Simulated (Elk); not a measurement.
TaRu: levels along high-symmetry lines

```
CELL_PARAMETERS angstrom
3.04096 0.00000 0.00000
0.00000 3.04096 0.00000
0.00000 0.00000 3.40983
ATOMIC_POSITIONS crystal
Ta 0.50000 0.50000 0.50000
Ru 0.00000 0.00000 0.00000
```

Atom numbers follow the list: Ta1, Ru2.

Structure from Materials Project entry mp-1601 (possibly hypothetical), not relaxed further.

Spin polarisation is left out, and whether a magnetic state lies lower isn't shown here.

Spin–orbit coupling is left out, though it moves levels of the heavy atoms by tenths of an eV or more.

The calculation used DFT, PBE, all-electron APW+lo, Dirac cores, scalar-relativistic bands (Elk 11.2.3 with local patches).

The runs use a Γ-centred 11×11×10 k mesh, Fermi–Dirac smearing of 0.0816 eV, R·Kmax = 8 on the mean sphere radius, lmax = 10, no spin polarisation; no run of a second program bears this one out, and levels, gaps and moments can depend on Elk's basis and start.

Points in fractions of the reciprocal vectors of this cell: Γ (0, 0, 0), X (0, 0.5, 0), M (0.5, 0.5, 0), Z (0, 0, 0.5), R (0, 0.5, 0.5), A (0.5, 0.5, 0.5). The path joins them by straight lines in the order Γ–X–M–Γ–Z–R–A–Z–X; legs that retrace an earlier one aren't tabulated. Energies are in eV from the Fermi level.

**Question.** Is there a gap?

**Answer.** none: with an odd electron count and no spin polarisation the bands can't all be full, a metal in this set-up (spin order or a larger cell could open a gap).

**Question.** List the levels between -5 and 5 eV at the symmetry points.

**Answer.** 
Γ: -2.35 (×2), -1.42, 0.41, 1.86, 4.44, 4.54 (×2)
X: -4.77, -4.30, -3.52, -2.59, -2.01, -1.95, -1.17, -0.71, 0.56, 1.78, 2.53
M: -4.58 (×2), 0.36, 1.25, 1.45 (×2), 3.12, 4.75 (×2)
Z: -4.83, -3.87, -2.52, -1.76 (×2), -0.77, 0.00, 0.92 (×2), 3.02, 3.22
R: -3.40, -3.37, -0.88, 0.56, 0.65 (×2), 1.04, 4.36, 4.37, 4.82
A: -3.87, -3.39 (×2), -3.24, -2.52 (×2), -0.34, 0.38, 3.77

Run time: the Elk run behind this (2 atoms in its input) took 84 s on one thread (processor not recorded).
